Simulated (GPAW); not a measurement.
# DyS (Fm-3m) in GPAW: notebook

Runs on DyS. Level: vdW-DF-cx+U. Tasks: electron localisation function, Fermi surface.

All numbers are computed with GPAW 26.7.0; they aren't measurements. Logs are shortened: lines on timing, memory, paths and dates and some standing lists are left out, and cuts for length are marked. The log counts tension as positive stress, the text compression.

### 1 The crystal as given

The structure is cubic, space group Fm-3m (No. 225). Conventional cell: a = 5.503 Å, b = 5.503 Å, c = 5.503 Å, α = 90.00°, β = 90.00°, γ = 90.00°. Dy (site symmetry m-3m) is surrounded by 6 S at 2.75 Å. Around S (site symmetry m-3m) lie 6 Dy at 2.75 Å.

The cell comes from a database or a generator and needn't be the stable form of this composition.

### 2 Electron localisation function, vdW-DF-cx+U, collinear spin, ferromagnetic start

File run.py:

```python
from ase import Atoms
from ase.dft.bandgap import bandgap
from ase.io import write
from ase.units import Bohr
from gpaw import GPAW, PW
from gpaw.elf import elf_from_dft_calculation

atoms = Atoms(['Dy', 'S'],
              cell=[[0.0, 2.7516616278, 2.7516616278],
                    [2.7516616278, 0.0, 2.7516616278],
                    [2.7516616278, 2.7516616278, 0.0]],
              scaled_positions=[[0.0, 0.0, 0.0],
                                [0.5, 0.5, 0.5]],
              pbc=True)
atoms.set_initial_magnetic_moments([5.0, 0.0])

calc = GPAW(mode=PW(680),
            xc={'name': 'vdW-DF-cx', 'backend': 'libvdwxc'},
            kpts={'size': (5, 5, 5), 'gamma': True},
            occupations={'name': 'fermi-dirac', 'width': 0.01},
            setups={'Dy': ':f,8.0'},
            nbands=27,
            convergence={'density': 1e-05, 'energy': 1e-05},
            maxiter=150,
            txt='gpaw.txt')
atoms.calc = calc
energy = atoms.get_potential_energy()
forces = atoms.get_forces()
calc.write('gs.gpw')
write('result.traj', atoms)
print(f'Energy: {energy:.6f} eV')
print('Forces (eV/A):')
print(forces.round(4))
print('Moments:', calc.get_magnetic_moments().round(3))
print('Fermi level:', round(calc.get_fermi_level(), 4), 'eV')
print(f'Gap: {bandgap(calc)[0]:.4f} eV, direct: {bandgap(calc, direct=True)[0]:.4f} eV')

# fields on the real-space grid
write('density.cube', atoms, data=calc.get_pseudo_density() * Bohr**3)
write('potential.cube', atoms, data=calc.get_electrostatic_potential())
write('spin.cube', atoms, data=(calc.get_pseudo_density(spin=0) - calc.get_pseudo_density(spin=1)) * Bohr**3)
write('elf.cube', atoms, data=elf_from_dft_calculation(calc).data)
```

Potentials or basis: GPAW PAW data sets (gpaw-data 1.2.1), pw.

On the command line:

```console
$ OMP_NUM_THREADS=1 python run.py
```

gpaw.txt:

```text
__  _  _
 | _ |_)|_||  |
 |__||  | ||/\| - 26.7.0

Input parameters:
  mode=PW(ecut=680.0),
  convergence={'density': 1e-05, 'energy': 1e-05},
  kpts=MonkhorstPack(size=(5, 5, 5), gamma=True),
  maxiter=150,
  nbands=27,
  occupations=Occupations(name='fermi-dirac', width=0.01),
  setups={'Dy': ':f,8.0'},
  xc=XC(name='vdW-DF-cx', backend='libvdwxc')

Diagonalizing LCAO Hamiltonian
Converting LCAO to pw mode

                S

       Dy

Atoms  # Å, Bohr magnetons
|   | symbol |        x |        y |        z |    initial magnetic moments |
|---|--------|----------|----------|----------|-----------------------------|
| 0 |     Dy | 0.000000 | 0.000000 | 0.000000 | ( 0.0000,  0.0000,  5.0000) |
| 1 |      S | 2.751662 | 2.751662 | 2.751662 | ( 0.0000,  0.0000,  0.0000) |

Unit cell  # Å
| periodic |        x |        y |        z |  lengths |    angles |
|----------|----------|----------|----------|----------|-----------|
|      yes | 0.000000 | 2.751662 | 2.751662 | 3.891437 | 60.000000 |
|      yes | 2.751662 | 0.000000 | 2.751662 | 3.891437 | 60.000000 |
|      yes | 2.751662 | 2.751662 | 0.000000 | 3.891437 | 60.000000 |

Number of symmetries: 48
Symmetry operations  # r_c * U_cc + t_c -> r_c
|    | kind |            matrix            |
|----|------|------------------------------|
|  0 |  σ   |  1, 0, 0,  1, 0,-1,  1,-1, 0 |
|  1 |  C2  |  1, 0, 0,  1,-1, 0,  1, 0,-1 |
|  2 |  E   |  1, 0, 0,  0, 1, 0,  0, 0, 1 |
|  3 |  σ   |  1, 0, 0,  0, 0, 1,  0, 1, 0 |
|  4 |  C4  |  1, 0,-1,  1, 0, 0,  1,-1, 0 |
|  5 |  S6  |  1, 0,-1,  1,-1, 0,  1, 0, 0 |
|  6 |  σ   |  1, 0,-1,  0, 1,-1,  0, 0,-1 |
|  7 |  C3  |  1, 0,-1,  0, 0,-1,  0, 1,-1 |
|  8 |  S6  |  1,-1, 0,  1, 0, 0,  1, 0,-1 |
|  9 |  C4  |  1,-1, 0,  1, 0,-1,  1, 0, 0 |
| 10 |  C3  |  1,-1, 0,  0,-1, 1,  0,-1, 0 |
| 11 |  σ   |  1,-1, 0,  0,-1, 0,  0,-1, 1 |
| 12 |  σ   |  0, 1, 0,  1, 0, 0,  0, 0, 1 |
| 13 |  C4  |  0, 1, 0,  0, 1,-1, -1, 1, 0 |
| 14 |  C3  |  0, 1, 0,  0, 0, 1,  1, 0, 0 |
| 15 |  S6  |  0, 1, 0, -1, 1, 0,  0, 1,-1 |
| 16 |  C2  |  0, 1,-1,  1, 0,-1,  0, 0,-1 |
| 17 |  σ   |  0, 1,-1,  0, 1, 0, -1, 1, 0 |
| 18 |  S4  |  0, 1,-1,  0, 0,-1,  1, 0,-1 |
| 19 |  C4  |  0, 1,-1, -1, 1, 0,  0, 1, 0 |
| 20 |  C3  |  0, 0, 1,  1, 0, 0,  0, 1, 0 |
| 21 |  σ   |  0, 0, 1,  0, 1, 0,  1, 0, 0 |
| 22 |  S6  |  0, 0, 1,  0,-1, 1, -1, 0, 1 |
| 23 |  C4  |  0, 0, 1, -1, 0, 1,  0,-1, 1 |
| 24 |  S4  |  0, 0,-1,  1, 0,-1,  0, 1,-1 |
| 25 |  C3  |  0, 0,-1,  0, 1,-1,  1, 0,-1 |
| 26 |  C2  |  0, 0,-1,  0,-1, 0, -1, 0, 0 |
| 27 |  S6  |  0, 0,-1, -1, 0, 0,  0,-1, 0 |
| 28 |  S4  |  0,-1, 1,  1,-1, 0,  0,-1, 0 |
| 29 |  C4  |  0,-1, 1,  0, 0, 1, -1, 0, 1 |
| 30 |  C2  |  0,-1, 1,  0,-1, 0,  1,-1, 0 |
| 31 |  σ   |  0,-1, 1, -1, 0, 1,  0, 0, 1 |
| 32 |  C3  |  0,-1, 0,  1,-1, 0,  0,-1, 1 |
[... 101 lines left out ...]
    cutoffs:
      filter: 1.77  # [Å]
      core: 1.66  # [Å]
    projectors
    | kind |    occ | energy [eV] | rcut [Å] |
    |------|--------|-------------|----------|
    |   3s |  2.000 |     -17.254 |    0.974 |
    |   3p |  4.000 |      -7.008 |    0.979 |
    |    s |        |       9.957 |    0.974 |
    |    p |        |      20.203 |    0.979 |
    |    d |        |       0.000 |    0.900 |

    Using partial waves for S as LCAO basis

Reference energy: -341672.074252  # eV

eigensolver:
  PPCG
  Converge bands: occupied
  niter=2

density mixing:
  MSR1-Mixer
  Pratt-step length: 0.05
  Maximum mixing coefficient: 0.75
  Old densities: 10
  SVD Regularization: 0.005
  Good broyden scale: 1.0
  Trust region scale: 1.0
  Backstep threshold: 4.0
  History deletion threshold: 6.0
  Fourier metric: weight=20.0, sigma=0.015

occupation numbers:
  Fermi-Dirac:
    width: 0.0100  # eV

poisson solver:
  ecut: 5440.0  # eV

xc functional:
  name: vdW-DF-cx with libvdwxc
  Mode: serial
  Semilocal: GGA_X_LV_RPW86+LDA_C_PW with 2 nearest neighbor stencil
  Local blocksize: 48 x 48 x 48
  PAW datasets: PBE

convergence criteria:
- Maximum integral of absolute [dens]ity change: 1e-05 electrons / valence electron
- Maximum [total energy] change in last 3 cyles: 1e-05 eV / valence electron
- Maximum integral of absolute [eigenst]ate change: 4e-08 eV^2 / valence electron
maximum number of iterations: 150

SCF iterations
|iter     | |      energy | eigst |  dens |  magmom |
|---------|-|-------------|-------|-------|---------|
|iter:   1| |   77.833052 | +0.02 |       |  +4.8306|
|iter:   2| |   79.634658 | -1.85 | -0.84 |  +4.7867|
|iter:   3| |   80.234963 | -1.24 | -0.97 |  +4.6224|
|iter:   4| |   79.892998 | -2.60 | -1.22 |  +4.6617|
|iter:   5| |   78.300318 | -2.96 | -1.41 |  +4.7186|
|iter:   6| |   77.242613 | -2.45 | -1.36 |  +4.6363|
|iter:   7| |   77.049991 | -2.13 | -1.31 |  +4.4645|
|iter:   8| |   76.959549 | -2.53 | -1.53 |  +4.3061|
|iter:   9| |   76.865531 | -2.64 | -2.02 |  +4.2080|
|iter:  10| |   76.950346 | -2.35 | -2.01 |  +4.0557|
|iter:  11| |   76.894344 | -3.88 | -2.19 |  +4.0594|
|iter:  12| |   76.867775 | -3.37 | -2.25 |  +4.1006|
|iter:  13| |   76.862913 | -4.92 | -2.67 |  +4.1007|
|iter:  14| |   76.857753 | -4.14 | -2.78 |  +4.1061|
|iter:  15| |   76.857487 | -4.95 | -3.11 |  +4.1023|
|iter:  16| |   76.857457 | -5.94 | -3.44 |  +4.0966|
|iter:  17| |   76.857448c| -6.80 | -3.83 |  +4.0958|
|iter:  18| |   76.857448c| -8.26c| -4.50 |  +4.0959|
|iter:  19| |   76.857448c| -8.06c| -5.23c|  +4.0960|

Converged in 19 steps
Energy contributions relative to reference atoms: (reference = -341672.074252)

Energy contributions:
  Kinetic:          26.212831
  Coulomb:         -21.436169
  Zero:             -0.062936
  External:          0.000000
  Xc:               72.144714
  Entropy:          -0.001985
  Spinorbit:         0.000000
  ----------------------------
  Free energy:      76.856456
  Extrapolated:     76.857448

dipole moment: (-28.444848, -28.444848, -28.444848)  # |e|*Ang

Total magnetic moment: (0.000000, 0.000000, 4.096006)

Local magnetic moments
|        x |        y |         z |
|----------|----------|-----------|
| 0.000000 | 0.000000 |  4.148262 |  # Dy   0
| 0.000000 | 0.000000 | -0.016453 |  # S    1

Fermi level: 10.084
Eigenvalues  # (at kpt = [0.000, 0.000, 0.000])
| band index |      eig [eV] | occ [0-1] |      eig [eV] | occ [0-1] |
|------------|---------------|-----------|---------------|-----------|
|          0 |       -34.835 |     1.000 |       -33.064 |     1.000 |
|        ... |               |           |               |           |
|          5 |         5.224 |     1.000 |         7.364 |     1.000 |
|          6 |         5.224 |     1.000 |         7.364 |     1.000 |
|          7 |         5.224 |     1.000 |         7.364 |     1.000 |
|          8 |         5.659 |     1.000 |        10.040 |     0.988 |
|          9 |         6.410 |     1.000 |        10.040 |     0.988 |
|         10 |         6.410 |     1.000 |        10.040 |     0.988 |
[... 8 lines left out ...]
|         19 |        12.353 |     0.000 |        17.167 |     0.000 |
|         20 |        12.353 |     0.000 |        17.167 |     0.000 |
|        ... |               |           |               |           |
|         26 |        27.948 |     0.000 |        28.366 |     0.000 |

No gap
No difference between direct/indirect transitions

Forces  # eV/Ang
|        x |       y |       z |
|----------|---------|---------|
|  0.00000 | 0.00000 | 0.00000 |  # Dy   0
| -0.00000 | 0.00000 | 0.00000 |  # S    1

# Writing to gs.gpw (mode='')
```

Run time: 65 s. Hardware: 1 thread of Intel Xeon Platinum 8259CL at 2.50GHz (Skylake/Cascade Lake), shared host; peak memory 0.23 GiB.

Results:

| Quantity | Value |
| --- | --- |
| Free energy | 76.8565 eV |
| Band gap on the k mesh | none (metal or under the smearing width) |
| Net moment | 4.10 μB per cell |
| Site moments | Dy +4.15; S -0.02 μB |

Levels at points of the mesh, in eV from the Fermi level:
Spin up:
| k point | band 13 | band 14 | band 15 | band 16 | band 17 | band 18 |
| --- | --- | --- | --- | --- | --- | --- |
| (0.00, 0.00, 0.00) | -2.21 | -2.21 | -2.21 | 1.23 | 1.23 | 1.23 |
Spin down:
```
           k point  band 7  band 8  band 9  band 10  band 11  band 12  band 13  band 14  band 15  band 16
(0.00, 0.00, 0.00)   -2.72   -2.72   -0.04    -0.04    -0.04     1.35     1.35     1.35     2.13     2.56
```

Caveat: the k mesh is coarse (spacing up to 0.40 Å⁻¹), so the values aren't converged; one-centre terms of the f shell are cut off; the magnetic or orbital state may not be the lowest; the PAW data sets were made with another functional, which shifts forces and pressure a little; spin-orbit coupling is left out, which moves the levels of the heavy elements. The state reached can hang on the start; a lower one may exist.

### 3 Fermi surface, vdW-DF-cx+U, collinear spin, ferromagnetic start

Edit run.py of step 2 so:

```diff
@@ -1 +1,3 @@
+import json
+import numpy as np
 from ase import Atoms
@@ -3,5 +5,3 @@
 from ase.io import write
-from ase.units import Bohr
 from gpaw import GPAW, PW
-from gpaw.elf import elf_from_dft_calculation
 
@@ -37,6 +37,22 @@
 
-# fields on the real-space grid
-write('density.cube', atoms, data=calc.get_pseudo_density() * Bohr**3)
-write('potential.cube', atoms, data=calc.get_electrostatic_potential())
-write('spin.cube', atoms, data=(calc.get_pseudo_density(spin=0) - calc.get_pseudo_density(spin=1)) * Bohr**3)
-write('elf.cube', atoms, data=elf_from_dft_calculation(calc).data)
+size = (8, 8, 8)
+dense = calc.fixed_density(kpts={'size': size, 'gamma': True}, update_fermi_level=True,
+                           convergence={'bands': 'CBM+2.0', 'eigenstates': 1e-7}, txt='dense.txt')
+ef = dense.get_fermi_level()
+index = np.round(dense.get_bz_k_points() * size).astype(int) % size
+recip = 2 * np.pi * atoms.cell.reciprocal()
+sheets = []
+for s, e_kn in enumerate(dense.eigenvalues()):
+    for n in range(e_kn.shape[1] - 2):
+        if e_kn[:, n].min() < ef < e_kn[:, n].max():
+            e = np.empty(size)
+            e[tuple(index.T)] = e_kn[dense.get_bz_to_ibz_map(), n] - ef
+            de = np.array([(np.roll(e, -1, c) - np.roll(e, 1, c)) * size[c] / 2 for c in range(3)])
+            v = np.linalg.norm(np.einsum('vc,cxyz->vxyz', np.linalg.inv(recip), de), axis=0)
+            w = np.exp(-(e / 0.1)**2) / (0.1 * np.pi**0.5)
+            sheets.append({'spin': s, 'band': n, 'filled': (e < 0).mean(), 'dos': w.mean(), 'bottom': e.min(), 'top': e.max(),
+                           'velocity': (w * v).sum() / w.sum() * 1.519267e5, 'slice': e[:, :, 0].round(3).tolist()})
+            print(f'spin {s} band {n}: filled share {sheets[-1]["filled"]:.3f}, from {e.min():.3f} to {e.max():.3f} eV,',
+                  f'{w.mean():.3f} states/eV, mean velocity {sheets[-1]["velocity"]:.3e} m/s')
+print('Fermi level on the dense mesh:', round(ef, 4), 'eV,', len(sheets), 'sheets')
+json.dump({'ef': ef, 'sheets': sheets}, open('fermi.json', 'w'))
```

Potentials or basis: GPAW PAW data sets (gpaw-data 1.2.1), pw.

On the command line:

```console
$ OMP_NUM_THREADS=1 python run.py
```

gpaw.txt:

```text
__  _  _
 | _ |_)|_||  |
 |__||  | ||/\| - 26.7.0

Input parameters:
  mode=PW(ecut=680.0),
  convergence={'density': 1e-05, 'energy': 1e-05},
  kpts=MonkhorstPack(size=(5, 5, 5), gamma=True),
  maxiter=150,
  nbands=27,
  occupations=Occupations(name='fermi-dirac', width=0.01),
  setups={'Dy': ':f,8.0'},
  xc=XC(name='vdW-DF-cx', backend='libvdwxc')

Diagonalizing LCAO Hamiltonian
Converting LCAO to pw mode

                S

       Dy

Atoms  # Å, Bohr magnetons
|   | symbol |        x |        y |        z |    initial magnetic moments |
|---|--------|----------|----------|----------|-----------------------------|
| 0 |     Dy | 0.000000 | 0.000000 | 0.000000 | ( 0.0000,  0.0000,  5.0000) |
| 1 |      S | 2.751662 | 2.751662 | 2.751662 | ( 0.0000,  0.0000,  0.0000) |

Unit cell  # Å
| periodic |        x |        y |        z |  lengths |    angles |
|----------|----------|----------|----------|----------|-----------|
|      yes | 0.000000 | 2.751662 | 2.751662 | 3.891437 | 60.000000 |
|      yes | 2.751662 | 0.000000 | 2.751662 | 3.891437 | 60.000000 |
|      yes | 2.751662 | 2.751662 | 0.000000 | 3.891437 | 60.000000 |

Number of symmetries: 48
Symmetry operations  # r_c * U_cc + t_c -> r_c
|    | kind |            matrix            |
|----|------|------------------------------|
|  0 |  σ   |  1, 0, 0,  1, 0,-1,  1,-1, 0 |
|  1 |  C2  |  1, 0, 0,  1,-1, 0,  1, 0,-1 |
|  2 |  E   |  1, 0, 0,  0, 1, 0,  0, 0, 1 |
|  3 |  σ   |  1, 0, 0,  0, 0, 1,  0, 1, 0 |
|  4 |  C4  |  1, 0,-1,  1, 0, 0,  1,-1, 0 |
|  5 |  S6  |  1, 0,-1,  1,-1, 0,  1, 0, 0 |
|  6 |  σ   |  1, 0,-1,  0, 1,-1,  0, 0,-1 |
|  7 |  C3  |  1, 0,-1,  0, 0,-1,  0, 1,-1 |
|  8 |  S6  |  1,-1, 0,  1, 0, 0,  1, 0,-1 |
|  9 |  C4  |  1,-1, 0,  1, 0,-1,  1, 0, 0 |
| 10 |  C3  |  1,-1, 0,  0,-1, 1,  0,-1, 0 |
| 11 |  σ   |  1,-1, 0,  0,-1, 0,  0,-1, 1 |
| 12 |  σ   |  0, 1, 0,  1, 0, 0,  0, 0, 1 |
| 13 |  C4  |  0, 1, 0,  0, 1,-1, -1, 1, 0 |
| 14 |  C3  |  0, 1, 0,  0, 0, 1,  1, 0, 0 |
| 15 |  S6  |  0, 1, 0, -1, 1, 0,  0, 1,-1 |
| 16 |  C2  |  0, 1,-1,  1, 0,-1,  0, 0,-1 |
| 17 |  σ   |  0, 1,-1,  0, 1, 0, -1, 1, 0 |
| 18 |  S4  |  0, 1,-1,  0, 0,-1,  1, 0,-1 |
[... 146 lines left out ...]
  Fourier metric: weight=20.0, sigma=0.015

occupation numbers:
  Fermi-Dirac:
    width: 0.0100  # eV

poisson solver:
  ecut: 5440.0  # eV

xc functional:
  name: vdW-DF-cx with libvdwxc
  Mode: serial
  Semilocal: GGA_X_LV_RPW86+LDA_C_PW with 2 nearest neighbor stencil
  Local blocksize: 48 x 48 x 48
  PAW datasets: PBE

convergence criteria:
- Maximum integral of absolute [dens]ity change: 1e-05 electrons / valence electron
- Maximum [total energy] change in last 3 cyles: 1e-05 eV / valence electron
- Maximum integral of absolute [eigenst]ate change: 4e-08 eV^2 / valence electron
maximum number of iterations: 150

SCF iterations
|iter     | |      energy | eigst |  dens |  magmom |
|---------|-|-------------|-------|-------|---------|
|iter:   1| |   77.833052 | +0.02 |       |  +4.8306|
|iter:   2| |   79.634658 | -1.85 | -0.84 |  +4.7867|
|iter:   3| |   80.234963 | -1.24 | -0.97 |  +4.6224|
|iter:   4| |   79.892998 | -2.60 | -1.22 |  +4.6617|
|iter:   5| |   78.300318 | -2.96 | -1.41 |  +4.7186|
|iter:   6| |   77.242613 | -2.45 | -1.36 |  +4.6363|
|iter:   7| |   77.049991 | -2.13 | -1.31 |  +4.4645|
|iter:   8| |   76.959549 | -2.53 | -1.53 |  +4.3061|
|iter:   9| |   76.865531 | -2.64 | -2.02 |  +4.2080|
|iter:  10| |   76.950346 | -2.35 | -2.01 |  +4.0557|
|iter:  11| |   76.894344 | -3.88 | -2.19 |  +4.0594|
|iter:  12| |   76.867775 | -3.37 | -2.25 |  +4.1006|
|iter:  13| |   76.862913 | -4.92 | -2.67 |  +4.1007|
|iter:  14| |   76.857753 | -4.14 | -2.78 |  +4.1061|
|iter:  15| |   76.857487 | -4.95 | -3.11 |  +4.1023|
|iter:  16| |   76.857457 | -5.94 | -3.44 |  +4.0966|
|iter:  17| |   76.857448c| -6.80 | -3.83 |  +4.0958|
|iter:  18| |   76.857448c| -8.26c| -4.50 |  +4.0959|
|iter:  19| |   76.857448c| -8.06c| -5.23c|  +4.0960|

Converged in 19 steps
Energy contributions relative to reference atoms: (reference = -341672.074252)

Energy contributions:
  Kinetic:          26.212831
  Coulomb:         -21.436169
  Zero:             -0.062936
  External:          0.000000
  Xc:               72.144714
  Entropy:          -0.001985
  Spinorbit:         0.000000
  ----------------------------
  Free energy:      76.856456
  Extrapolated:     76.857448

dipole moment: (-28.444848, -28.444848, -28.444848)  # |e|*Ang

Total magnetic moment: (0.000000, 0.000000, 4.096006)

Local magnetic moments
|        x |        y |         z |
|----------|----------|-----------|
| 0.000000 | 0.000000 |  4.148262 |  # Dy   0
| 0.000000 | 0.000000 | -0.016453 |  # S    1

Fermi level: 10.084
Eigenvalues  # (at kpt = [0.000, 0.000, 0.000])
| band index |      eig [eV] | occ [0-1] |      eig [eV] | occ [0-1] |
|------------|---------------|-----------|---------------|-----------|
|          0 |       -34.835 |     1.000 |       -33.064 |     1.000 |
|        ... |               |           |               |           |
|          5 |         5.224 |     1.000 |         7.364 |     1.000 |
|          6 |         5.224 |     1.000 |         7.364 |     1.000 |
|          7 |         5.224 |     1.000 |         7.364 |     1.000 |
|          8 |         5.659 |     1.000 |        10.040 |     0.988 |
|          9 |         6.410 |     1.000 |        10.040 |     0.988 |
|         10 |         6.410 |     1.000 |        10.040 |     0.988 |
[... 8 lines left out ...]
|         19 |        12.353 |     0.000 |        17.167 |     0.000 |
|         20 |        12.353 |     0.000 |        17.167 |     0.000 |
|        ... |               |           |               |           |
|         26 |        27.948 |     0.000 |        28.366 |     0.000 |

No gap
No difference between direct/indirect transitions

Forces  # eV/Ang
|       x |       y |       z |
|---------|---------|---------|
| 0.00000 | 0.00000 | 0.00000 |  # Dy   0
| 0.00000 | 0.00000 | 0.00000 |  # S    1

# Writing to gs.gpw (mode='')
```

stdout:

```text
Energy: 76.857448 eV
Forces (eV/A):
[[0. 0. 0.]
 [0. 0. 0.]]
Moments: [ 4.148 -0.016]
Fermi level: 10.0839 eV
Gap: 0.0000 eV, direct: 0.0000 eV
spin 0 band 15: filled share 0.123, from -1.165 to 3.254 eV, 0.347 states/eV, mean velocity 7.818e+05 m/s
spin 1 band 10: filled share 0.912, from -0.058 to 0.038 eV, 5.223 states/eV, mean velocity 8.426e+03 m/s
spin 1 band 11: filled share 0.012, from -0.048 to 2.915 eV, 0.177 states/eV, mean velocity 1.644e+05 m/s
Fermi level on the dense mesh: 10.071 eV, 3 sheets
```

dense.txt:

```text
Diagonalizing LCAO Hamiltonian
Converting LCAO to pw mode
convergence criteria:
- Maximum integral of absolute [eigenst]ate change: 1e-07 eV^2 / valence electron
maximum number of iterations: 150

SCF iterations
|iter     | |      energy | eigst |  dens |  magmom |
|---------|-|-------------|-------|-------|---------|
|iter:   1| |             | -0.14 |       |  +4.0960|
|iter:   2| |             | -2.40 |       |  +4.0960|
|iter:   3| |             | -3.48 |       |  +4.0960|
|iter:   4| |             | -5.63 |       |  +4.0960|
|iter:   5| |             | -6.60 |       |  +4.0960|
|iter:   6| |             | -7.90c|       |  +4.0960|
SCF steps: 6
  __  _  _
 | _ |_)|_||  |
 |__||  | ||/\| - 26.7.0

Input parameters:
  mode=PW(ecut=680.0),
  convergence={'bands': 'CBM+2.0', 'eigenstates': 1e-07},
  gpts=array([24, 24, 24]),
  kpts=MonkhorstPack(size=(8, 8, 8), gamma=True),
  maxiter=150,
  nbands=27,
  occupations=Occupations(name='fermi-dirac', width=0.01),
  setups={'Dy': ':f,8.0'},
  xc=XC(name='vdW-DF-cx', backend='libvdwxc')
```

Run time: 81 s. Hardware: 1 thread of Intel Xeon Platinum 8259CL at 2.50GHz (Skylake/Cascade Lake), shared host; peak memory 0.31 GiB.

What came out:

```
Free energy            : 76.8565 eV
Band gap on the k mesh : none (metal or under the smearing width)
Net moment             : 4.10 μB per cell
Site moments           : Dy +4.15; S -0.02 μB
```

Caveat: the k mesh is coarse (spacing up to 0.40 Å⁻¹), so the values aren't converged; one-centre terms of the f shell are cut off; the magnetic or orbital state may not be the lowest; the PAW data sets were made with another functional, which shifts forces and pressure a little; spin-orbit coupling is left out, which moves the levels of the heavy elements. The state reached can hang on the start; a lower one may exist.
